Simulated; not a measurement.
# ZrGeSe: strain energy, fitted

ZrGeSe, P4/nmm, a = 3.719 Å, c = 8.375 Å. The structure is a COD entry; whether it is the stable form wasn't checked. The program: r2SCAN, PAW, 500 eV, Γ-centred 10×10×4 mesh on 6 atoms, Gaussian smearing 0.10 eV; no spin polarisation. Series: biaxial strain in the a-b plane, c and atoms relaxed; x is the strain in per cent. y is the free energy over the unstrained cell, V0 = 19.301 Å³/atom.

```tsv
x (%)	y (meV/atom)
-3.0	19.24
-1.5	?
0.0	0.00
1.5	5.74
3.0	22.37
```

Fit y = c2 x² + c3 x³ to the other rows, turn c2 into a modulus, and predict the missing energy.

Least squares on the rows shown. y = 2.3163 x² + 0.058727 x³. In eV per unit strain² c2 is 23.16; M is the biaxial modulus (E = M V0 ε²): 23.16 × 160.2 / (19.301) = 192 GPa. At x = -1.5 the fit asked for gives 5.01 meV/atom. The run gave 5.06 meV/atom, so the fit is 0.05 meV/atom too low, within the rms miss on the fitted rows (0.19 meV/atom).

Timing: 5 of the runs behind this (inputs of 6 atoms) took 1.7 to 5.9 min of wall time each (median 4.9 min), on one thread of Arm Neoverse N1 or Arm Neoverse V1. The hosts were shared with other jobs. The program was a development build.
